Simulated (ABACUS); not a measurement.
## Ti3AlN under changes of volume

One of the cells (13.956 Å³/atom); the others are scaled copies at fixed shape and fractional positions:

```
CELL_PARAMETERS angstrom
4.11701 0.00000 0.00000
0.00000 4.11701 0.00000
0.00000 0.00000 4.11701
ATOMIC_POSITIONS crystal
Ti 0.00000 0.50000 0.50000
Ti 0.50000 0.50000 0.00000
Ti 0.50000 0.00000 0.50000
Al 0.00000 0.00000 0.00000
N 0.50000 0.50000 0.50000
```

The cell comes from a database or a generator and needn't be the stable form of this composition.

* Program: ABACUS 3.10.1
* Functional: PBE
* Potentials or basis: PseudoDojo NC SR 0.4.1 PBE standard
* Cutoff: 1143 eV
* Density cutoff: 4572 eV
* Basis: plane waves
* k mesh: 7 × 7 × 7
* Occupations: fermi-dirac, width 0.05 eV
* Spin: no spin polarisation

```csv
volume (Å³/atom),energy over the lowest point (meV/atom),pressure (GPa)
13.119,?,?
13.398,16.42,8.6
13.677,4.99,4.7
13.956,0.00,1.2
14.236,0.82,-2.0
14.515,6.89,-4.8
14.794,17.71,-7.4
```

Question: What does the run at 13.119 Å³/atom give?

Answer: Energy over the lowest point 34.99 meV/atom; pressure 12.9 GPa.

Worked out: A Birch-Murnaghan fit of order 3 (a polynomial in V^(-2/3)) to the other rows has its minimum at 14.05 Å³/atom with B0 = V·E''(V) = 162 GPa and B' = 4.1. It gives 34.97 meV/atom at 13.119 Å³/atom, against the run's 34.99, and -dE/dV = 12.8 GPa, against 12.9.

Energies are extrapolated to zero smearing.

Caveats: there are fewer bands than atomic start orbitals, so a level may be missed at k points of high symmetry.

Time and hardware: 7 timed runs behind this (PBE equation of state; inputs of 5 atoms) needed 11 to 14 s of wall time each (median 12 s), on 4 MPI ranks of AMD EPYC 9R14 (Zen 4). Launch command: `OMP_NUM_THREADS=1 mpirun -np 4 abacus > log`. The hosts were shared with other jobs.
